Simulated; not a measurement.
Energy and pressure of MnCuO$_{2}$ against volume, without spin

All numbers below come from DFT PBE+U, scalar-relativistic, plane waves, PAW.

```yaml
crystal:
  lattice:
    - [2.76500, -1.44200, 0.00000]
    - [2.76500, 1.44200, 0.00000]
    - [-1.48671, 0.00000, 5.70755]
  atoms:
    - { symbol: Mn, position: [0.00000, 0.00000, 0.00000] }
    - { symbol: Cu, position: [0.50000, 0.50000, 0.50000] }
    - { symbol: O, position: [0.41600, 0.41600, 0.14300] }
    - { symbol: O, position: [0.58400, 0.58400, 0.85700] }
```

* plane-wave cutoff: 420 eV
* Γ-centred k-mesh: 16×16×8
* occupation rule: Gaussian smearing, 0.1 eV
* U_eff on Löwdin-orthogonalised atomic d orbitals: Mn 3.9 eV, Cu 4 eV
* spin treatment: unpolarised

The cell is scaled evenly at fixed fractional positions, V₀ being the volume of the cell shown; start: no spin polarisation. Energies are extrapolated to zero smearing. A spin-polarised state can lie lower, at larger volumes above all.

| V/V₀ | E above lowest (meV/atom) | P (GPa) |
| --- | --- | --- |
| 0.800 | 685.9 | 82.0 |
| 0.860 | ? | ? |
| 0.920 | ? | ? |
| 0.960 | 119.9 | 25.9 |
| 1.000 | 59.2 | 17.0 |
| 1.040 | 21.7 | 9.6 |
| 1.100 | 0.0 | 0.9 |
| 1.180 | 117.8 | -7.2 |

**Question.** Fill in the withheld rows.

**Answer.** The withheld rows:

```
 V/V₀  E above lowest (meV/atom) P (GPa)
0.860                      399.9     53.9
0.920                      208.5     36.5
```

Cost: 8 runs of about 10 core-minutes in all, on AMD EPYC 7B13 (Zen 3) (shared hosts).